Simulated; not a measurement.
Crystal: HgS.

```
Hg S
1.0
     0.00000    2.92585    2.92585
     2.92585    0.00000    2.92585
     2.92585    2.92585    0.00000
Hg S
1 1
Direct
  0.00000 0.00000 0.00000
  0.75000 0.75000 0.75000
```

Measurements of this composition are mostly on another form, of space group No. 152.

* Program: an electronic-structure code
* Task: relaxation of cell and atoms
* Functional: revPBE
* Dispersion: D4
* Potentials or basis: all-electron LAPW, scalar-relativistic
* Basis error allowed: 0.001 eV/atom
* k mesh: 8 × 8 × 8
* Occupations: fermi-dirac, width 0.05 eV
* Spin: no spin polarisation

At the start: volume 25.05 Å³/atom.

Where does the relaxation end?

Over 3 steps the energy falls by 4.1 meV/atom and the volume is 25.79 Å³/atom (+3.0 %); space group F-43m (No. 216, to 0.05 Å).

Step by step:
| step | energy change (eV) | largest force (eV/Å) | volume (Å³) |
| --- | --- | --- | --- |
| 1 | 0.0000 | 0.0000 | 50.09 |
| 2 | -0.0082 | 0.0000 | 51.58 |
| 3 | -0.0082 | 0.0000 | 51.58 |

Final structure:
```
CELL_PARAMETERS angstrom
0.00000 2.95458 2.95458
2.95458 0.00000 2.95458
2.95458 2.95458 0.00000
ATOMIC_POSITIONS crystal
Hg 0.00000 0.00000 0.00000
S 0.75000 0.75000 0.75000
```

Timing: the revPBE+D4 cell relaxation behind this (2 atoms in its input) took 33 s of wall time on one thread of Arm Neoverse V1, with a peak memory of 0.31 GiB. Launch command: `dft run input.yaml --threads 1 --pin off --max-ram 3072MiB --backend cpu --events-out ev --progress --plain --runs-dir out`. The host was shared, and the program was a development build.
